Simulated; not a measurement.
Space group I4/mmm (No. 139). a = 4.078 Å, b = 4.078 Å, c = 9.987 Å, α = 90.00°, β = 90.00°, γ = 90.00°
```tsv
atom	site	symmetry	x	y	z
Y	2a	4/mmm	0.0000	0.0000	0.0000
Si	4e	4mm	0.0000	0.0000	0.3786
Ir	4d	-4m2	0.0000	0.5000	0.2500
```

Equation of state of this YSi$_{2}$Ir$_{2}$ structure (not necessarily the ground state), with shape and atoms relaxed at each volume where symmetry leaves them free. It has no gap at any of these volumes. Computed with DFT PBE, scalar-relativistic, plane waves, PAW.

Plane waves to 420 eV, a k mesh through Γ of 12×12×12 on the computed 5-atom cell and Gaussian smearing (0.10 eV); no spin polarisation.

```tsv
V (Å³/atom)	E − E(largest V) (meV/atom)	P (GPa)
14.617	92.97	30.41
15.115	13.82	20.77
15.614	-37.77	12.63
16.112	-66.07	5.77
16.610	-74.75	-0.01
17.109	-66.98	-4.82
17.607	-45.59	-8.81
18.271	0.00	-13.02
```

Fit a third-order Birch–Murnaghan equation to E(V).

V0 = 16.61 Å³/atom, B0 = 174 GPa, B0' = 4.9.

Spin-orbit coupling is left out, which matters for the bands of heavy elements.

Wall-clock times with 5 atoms in the input, where recorded: PBE fixed-volume relaxation (7 runs), 50 to 63 s each on one thread (processor not recorded); PBE cell relaxation, 1.9 min on one thread of Arm Neoverse V1. The times give a sense of scale, and aren't a controlled comparison. Some hosts were shared, and the program was a development build.
